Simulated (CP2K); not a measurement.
# AlPt3 in CP2K: the effect of functional

Crystal: AlPt3.

```
Pt Al
1.0
     3.88993    0.00000    0.00000
     0.00000    3.88993    0.00000
     0.00000    0.00000    3.88993
Pt Al
3 1
Direct
  0.50000 0.00000 0.50000
  0.50000 0.50000 0.00000
  0.00000 0.50000 0.50000
  0.00000 0.00000 0.00000
```

The cell comes from a database or a generator and needn't be the stable form of this composition.

Alike in all runs:

| Item | Value |
| --- | --- |
| Program | CP2K 2026.2 |
| Task | atomic charges |
| Potentials or basis | POTENTIAL_UZH Pt GTH-PBE-q18, Al GTH-PBE-q3; TZVP-MOLOPT-PBE-GTH basis |
| Density cutoff | 9184 eV |
| k mesh | 7 × 7 × 7 |
| Occupations | fermi-dirac, width 0.05 eV |
| Spin | no spin polarisation |

```csv
functional,pressure (GPa)
PBE,5.0
LDA,-5.7
PBEsol,?
BEEF-vdW,8.6
BLYP,16.3
vdW-DF-cx,-0.5
r2SCAN,0.6
```

**Question.** What does the run with functional PBEsol give?

**Answer.** Pressure -2.4 GPa.

Caveats: the basis of atomic orbitals isn't converged, which shifts pressures, moduli and gaps; the potentials were made for another functional, which shifts forces and pressure (some runs).

Run times: 7 timed runs behind this (inputs of 4 atoms) needed 66 s to 2.6 min of wall time each (median 70 s), on one thread of Arm Neoverse V2. Launch command: `OMP_NUM_THREADS=1 cp2k.psmp -i alpt3_charges.inp -o alpt3_charges.out`. The hosts were shared, so the times are rough.
